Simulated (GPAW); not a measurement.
A run of GPAW 26.7.0 is set up as follows.

File run.py:

```python
from ase import Atoms
from ase.filters import FrechetCellFilter
from ase.io import write
from ase.optimize import BFGS
from ase.units import GPa
from gpaw import GPAW, PW, setup_paths

setup_paths.insert(0, '.')

atoms = Atoms(['Fe', 'O'],
              cell=[[0.0, 2.1554, 2.1554],
                    [2.1554, 0.0, 2.1554],
                    [2.1554, 2.1554, 0.0]],
              scaled_positions=[[0.0, 0.0, 0.0],
                                [0.5, 0.5, 0.5]],
              pbc=True)
atoms.set_initial_magnetic_moments([3.0, 0.0])

calc = GPAW(mode=PW(800),
            xc='PBEsol',
            kpts={'size': (9, 9, 9), 'gamma': True},
            occupations={'name': 'fermi-dirac', 'width': 0.05},
            nbands=17,
            convergence={'density': 1e-05, 'forces': 0.0001},
            maxiter=150,
            txt='gpaw.txt')
atoms.calc = calc
opt = BFGS(FrechetCellFilter(atoms, scalar_pressure=30 * GPa), trajectory='relax.traj', logfile='-')
done = opt.run(fmax=0.02, steps=60)
calc.write('gs.gpw')
write('result.traj', atoms)
print('Converged:', done)
print('Cell:', atoms.cell.cellpar().round(4))
print('Volume:', round(atoms.get_volume(), 4))
print(atoms.get_scaled_positions().round(5))
```

Potentials or basis: PAW data sets generated in the run's folder for this functional, pw.

Launch:

```console
$ gpaw-setup -f PBEsol Fe O
$ OMP_NUM_THREADS=1 python run.py
```

(1) What does it give for the space group after relaxing (to 0.05 Å)?

(2) Predict the relaxed cell.

(3) What does it give for the net moment?

## Answers

(1) Fm-3m (No. 225).

(2) a = 2.890 Å, b = 2.890 Å, c = 2.890 Å, α = 60.00°, β = 60.00°, γ = 60.00°.

(3) 3.73 μB per cell.

Caveat: each step starts from the last one's moments, so a moment once lost doesn't come back; the real-space grid changes only in steps as the cell moves; a cell with one magnetic atom can't hold antiferromagnetic order, which such compounds often take.

The PBEsol cell relaxation behind this (2 atoms in its input) took 74 s (wall time) on one thread of Arm Neoverse V2. The host was shared with other jobs, which can slow a run.
